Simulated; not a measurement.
# Zone-centre phonons of ZrS at 25 GPa: input and output

Method: DFT PBE, scalar-relativistic, plane waves, PAW.

Launched with:
```bash
dft run input.yaml --threads 1 --pin off --max-ram 3072MiB --backend cpu --events-out ev --progress --plain --runs-dir out
```

Input (bare energies are in eV):
```yaml
crystal:
  lattice:
    - [0.0, 2.4976782575, 2.4976782575]
    - [2.4976782575, 0.0, 2.4976782575]
    - [2.4976782575, 2.4976782575, 0.0]
  atoms:
    - { symbol: Zr, position: [0.0, 0.0, 0.0] }
    - { symbol: S, position: [0.5, 0.5, 0.5] }
basis:
  ecutwfc: 420
kpoints:
  mp_grid: { grid: [14, 14, 14] }
hamiltonian:
  xc: pbe
scf:
  occupations: { method: fermi_dirac, width: 0.15 }
output:
  eigenvalues: true
phonons:
  method: dfpt
  eigenvectors: true
```

The end of the output:
```
--- Phonons (Γ-DFPT): 2 representative perturbations + reference, on 244 of 2744 k-points (Σ response iterations 6) ---
  k mesh reduced under 8 symmetry operations, with k and −k counted as one. Each operation leaves every solved perturbation unchanged. A smaller set is not used because it would not reduce the number of displacements ...
  ASR residual: 4.710e-4 → 0.000e0 eV/Å²; symmetrization residual: 1.965e-6 eV/Å²
  ASR residual per site (eV/Å²): 4.71e-4 3.43e-5
  Γ frequencies (cm⁻¹): 0.00 0.00 0.00 339.24 339.24 339.24
  non-analytic LO–TO correction: not included (Born effective charges unavailable; polar crystals: no LO–TO splitting at Γ)
```

Time: 58 s on 1 thread of Intel(R) Xeon(R) Processor @ 2.50GHz (Skylake/Cascade Lake), with other jobs on the host, peak memory 0.68 GiB.

In a metal, frequencies and elastic constants depend on the k mesh and the smearing, soft modes and shear constants most. Other phases may be more stable at this pressure. A semilocal functional can close a gap that the real compound has.